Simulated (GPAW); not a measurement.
Runs of GPAW 26.7.0 on MoS2. Symmetry: P-3m1, No. 164, trigonal system. The conventional cell has a = 3.227 Å, b = 3.227 Å, c = 6.312 Å, α = 90.00°, β = 90.00°, γ = 120.00°. Mo (site symmetry -3m) is surrounded by 6 S at 2.42 Å. S (site symmetry 3m) is surrounded by 3 Mo at 2.42 Å. Measurements of this composition are mostly on another form, of space group No. 194.

```csv
task,level,potentials or basis,spin,cell,k mesh,cutoff (eV),smearing,maxiter,band path,band points,spin axis theta (degrees),spin axis phi (degrees),other keys,mesh quality,gap on the mesh (eV),pressure (GPa),relaxed volume (Å³/atom),largest force (eV/Å)
band structure,PBE,"GPAW PAW data sets (gpaw-data 1.2.1), pw","SOC, no magnetisation",as given,7 × 7 × 3,600,fermi-dirac 0.05 eV,150,"GMKGALHA,LM,KH",100,90,0,-,not flagged,-,1.3,-,0.27
band structure,BLYP,"PAW data sets generated in the run's folder for this functional, pw",off,as given,9 × 9 × 4,600,fermi-dirac 0.05 eV,150,"GMKGALHA,LM,KH",100,-,-,-,not flagged,-,7.2,-,0.59
relaxation of cell and atoms,PBEsol+D4,"PAW data sets generated in the run's folder for this functional, pw",off,relaxed,9 × 9 × 4,600,fermi-dirac 0.05 eV,150,-,-,-,-,-,not flagged,none,0.0,16.25,0.01
Fermi surface,LDA,"PAW data sets generated in the run's folder for this functional, pw",off,as given,6 × 6 × 3,510,fermi-dirac 0.01 eV,75,-,-,-,-,"several, not listed",coarse,none,(b),-,0.23
single point,PBE,"GPAW PAW data sets (gpaw-data 1.2.1), pw",off,as given,9 × 9 × 4,600,gaussian 0.012 eV,150,-,-,-,-,-,not flagged,none,1.0,-,0.30
relaxation of cell and atoms,PBEsol+D3,"PAW data sets generated in the run's folder for this functional, pw",off,relaxed,7 × 7 × 3,600,fermi-dirac 0.05 eV,150,-,-,-,-,-,not flagged,none,0.2,16.15,0.05
band structure,LDA,"the program's PAW data sets (release 1.2.1) made for this functional, newer versions, pw",off,as given,7 × 7 × 3,600,fermi-dirac 0.05 eV,150,"GMKGALHA,LM,KH",100,-,-,-,not flagged,-,-6.1,-,0.22
relaxation of cell and atoms,RPBE+D3(BJ),"the program's PAW data sets (release 1.2.1) made for this functional, pw",off,relaxed,9 × 9 × 4,600,fermi-dirac 0.05 eV,150,-,-,-,-,-,not flagged,none,-0.1,(a),0.01
one-shot levels on a semilocal density,PBE,"GPAW PAW data sets (gpaw-data 1.2.1), pw",off,as given,6 × 6 × 3,500,fermi-dirac 0.05 eV,150,-,-,-,-,-,coarse,none,1.0,-,0.25
relaxation of cell and atoms,LDA,"the program's PAW data sets (release 1.2.1) made for this functional, pw",off,relaxed,7 × 7 × 3,600,fermi-dirac 0.05 eV,150,-,-,-,-,-,not flagged,none,-0.1,16.39,0.01
single point,PBE,"GPAW PAW data sets (gpaw-data 1.2.1), pw",off,as given,7 × 7 × 3,1200,fermi-dirac 0.05 eV,100,-,-,-,-,"several, not listed",not flagged,none,1.3,-,0.27
relaxation of cell and atoms,BLYP,"PAW data sets generated in the run's folder for this functional, pw",off,relaxed,9 × 9 × 4,600,fermi-dirac 0.05 eV,150,-,-,-,-,-,not flagged,none,0.0,26.20,-
```

Fill in the values left out.

(a) 13.72; (b) -6.4.

Caveats: some runs use coarse meshes; this functional lacks dispersion, which binds the layers, so the pressure and a relaxed spacing across them are unreliable (some runs); the real-space grid changes only in steps as the cell moves (some runs); the cutoff is short for stress and forces, so pressures can be off by a GPa or more (some runs); the volume moved by over 15 % at a fixed basis, so the end points are rough (some runs); spin-orbit coupling was added after a scalar SCF, so levels and gaps hold it while energy, forces, pressure and moments don't (some runs); this program's spin-orbit splittings come out too wide for heavy elements (some runs); one-shot exact exchange on a metal's smeared states is rough (some runs).

A k mesh can miss the band edges, and rows without SOC leave out spin-orbit coupling on Mo.

A gap of «none» marks a metal or a gap under the smearing width.

Cost: 12 timed runs behind this took 20 s to 19 min of wall time each (median 80 s), on one thread of various AMD EPYC and Arm Neoverse processors. Of these: PBE band structure, 23 s; PBE single point (2 runs), 20 to 38 s each; PBEsol+D3 cell relaxation, 74 s; BLYP band structure, 96 s; BLYP cell relaxation, 12 min; RPBE+D3(BJ) cell relaxation, 19 min. This isn't a like-for-like benchmark. The hosts were shared, so the times are rough.
